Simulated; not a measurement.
The cell is Si2N2O (Cmc2_1) from a database of computed structures; cell and atoms were relaxed with r2SCAN. It is orthorhombic, Cmc2_1 (No. 36); a = 8.887 Å, b = 5.500 Å, c = 4.856 Å in the conventional setting, 11.87 Å³ an atom. Si has 1 O at 1.62 Å and 3 N at 1.72–1.73 Å; N has 3 Si at 1.72–1.73 Å; O has 2 Si at 1.62 Å.

```
CELL_PARAMETERS angstrom
4.44334 -2.75009 0.00000
4.44334 2.75009 0.00000
0.00000 0.00000 4.85580
ATOMIC_POSITIONS crystal
Si 0.32746 0.02607 0.72910
Si 0.67254 0.97393 0.22910
Si 0.02607 0.32746 0.22910
Si 0.97393 0.67254 0.72910
N 0.34244 0.09406 0.38424
N 0.65756 0.90594 0.88424
N 0.09406 0.34244 0.88424
N 0.90594 0.65756 0.38424
O 0.21076 0.78924 0.78059
O 0.78924 0.21076 0.28059
```

4 runs of a plane-wave code on this cell differ in the functional (and in the settings that go with it). Levels are in eV from each run's valence top; v1 is the last filled band, c1 the first empty one.

Run A, mean stress 0.0 GPa (compression positive):
```
point     v2     v1    c1    c2
    Γ  -0.83   0.00  5.61  7.26
    Y  -0.47  -0.25  7.20  7.35
   F₀  -0.71  -0.53  7.36  7.63
    Z  -0.22  -0.22  6.62  6.62
   B₀  -1.03  -1.03  7.38  7.38
    T  -0.63  -0.63  6.84  6.84
```

Run B, mean stress -0.2 GPa (compression positive):
```
point     v2     v1    c1    c2
    Γ  -0.88   0.00  6.61  8.13
    Y  -0.48  -0.24  8.06  8.26
   F₀  -0.75  -0.54  8.23  8.55
    Z  -0.25  -0.25  7.47  7.47
   B₀  -1.08  -1.08  8.26  8.26
    T  -0.65  -0.65  7.71  7.71
```

Run C, mean stress -0.4 GPa (compression positive):
```
point     v2     v1    c1    c2
    Γ  -0.88   0.00  7.36  8.90
    Y  -0.48  -0.24  8.83  9.03
   F₀  -0.76  -0.55  9.00  9.32
    Z  -0.25  -0.25  8.24  8.24
   B₀  -1.08  -1.08  9.04  9.04
    T  -0.65  -0.65  8.48  8.48
```

Run D, mean stress +5.3 GPa (compression positive):
```
point     v2     v1    c1    c2
    Γ  -0.84   0.00  5.11  6.52
    Y  -0.47  -0.25  6.43  6.71
   F₀  -0.69  -0.53  6.63  6.96
    Z  -0.22  -0.22  5.88  5.88
   B₀  -1.02  -1.02  6.67  6.67
    T  -0.63  -0.63  6.12  6.12
```

**Question.** Match the runs to PBE, r2SCAN, HSE06, PBE0.

**Answer.** A is r2SCAN, B is HSE06, C is PBE0, D is PBE. In order of the gap: PBE 5.11, r2SCAN 5.61, HSE06 6.61, PBE0 7.36 eV.

Calculated for a static, non-magnetic cell.

The stress of a hybrid is loosely converged in these runs.

The meshes of the hybrids are coarse, so their gaps aren't converged to the digits shown.

Wall-clock times with 10 atoms in the input: PBE band structure, 3.3 s; r2SCAN single point, 4.5 s; PBE relaxation, 13 s; r2SCAN relaxation, 14 s; HSE06 single point, 40 s; PBE0 single point, 41 s. They ran on 4 threads of AMD EPYC 9B45 (Zen 5). Launch command: `dft run input.yaml --threads 4 --pin off --max-ram 6451MiB --backend cpu --events-out ev --progress --plain --runs-dir out`. The times give a sense of scale, and aren't a controlled comparison. The hosts were shared with other jobs. The program was a development build.
